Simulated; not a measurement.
# Energy, volume and coordination in PbO

All numbers below come from an electronic-structure code, DFT PBE, scalar-relativistic, plane waves, PAW. Settings: cutoff 420 eV, Γ-centred meshes spaced at most about 0.3 Å⁻¹ (2π included), Gaussian smearing. No spin polarisation.

All energies are static (0 K, no zero-point motion). Rows are sorted by volume; energies count from the lowest form computed. Coordination counts O atoms around Pb (those within 1.25 times the shortest such distance or 1.15 times the sum of covalent radii; a plus sign parts nearer from farther groups; the shortest distance is added where it is long for a bond). The table shows 5 of 10 forms computed.

```tsv
row	form	source	atoms	coordination	V (Å³/atom)	gap on mesh (eV)	ΔE (meV/atom)
1	caesium chloride type, Pm-3m	invented	2	Pb 8 from 2.8 Å	16.6	0.17	508
2	Pbcm	COD	8	Pb 2+2	22.3	2.30	?
3	litharge type, P4/nmm	COD	4	Pb 4	23.0	1.80	0
4	I-42d	invented	8	Pb 2	33.2	1.77	426
5	Cmmm	invented	4	Pb 2	67.1	0.89	606
```

The cell of row 2:

```cif
data_structure
_symmetry_space_group_name_H-M 'P 1'
_symmetry_Int_Tables_number 1
_cell_length_a 6.3876
_cell_length_b 5.8132
_cell_length_c 4.8031
_cell_angle_alpha 90.000
_cell_angle_beta 90.000
_cell_angle_gamma 90.000
_cell_volume 178.35
loop_
_atom_site_label
_atom_site_type_symbol
_atom_site_fract_x
_atom_site_fract_y
_atom_site_fract_z
_atom_site_occupancy
Pb1 Pb 0.21189 0.97881 0.25000 1
Pb2 Pb 0.78811 0.02119 0.75000 1
Pb3 Pb 0.21189 0.52119 0.75000 1
Pb4 Pb 0.78811 0.47881 0.25000 1
O1 O 0.87512 0.09716 0.25000 1
O2 O 0.12488 0.90284 0.75000 1
O3 O 0.87512 0.40284 0.75000 1
O4 O 0.12488 0.59716 0.25000 1
```

Problem. Estimate the missing energy, and say where the row ranks.

Solution. 17 meV/atom, which puts it above row 3 and below row 4. Counting O atoms around Pb, row 2 has Pb 2+2 and the lowest form (row 3) has Pb 4.

The lowest form is a structure that the Crystallography Open Database (COD) lists.

No dispersion correction is applied, so the spacing and binding between layers, chains or molecules are poorly described (P4/nmm, Pbcm, I-42d, Cmmm), and this can change margins and order among such cells. Spin–orbit coupling, which can matter for Pb, is left out. Kohn–Sham gaps at this level usually fall short of measured ones. The missing spin–orbit coupling can work the other way here. Cells relaxed within their symmetry can be saddle points. Some candidate types were left out of the draw beforehand, so a known form may be missing.
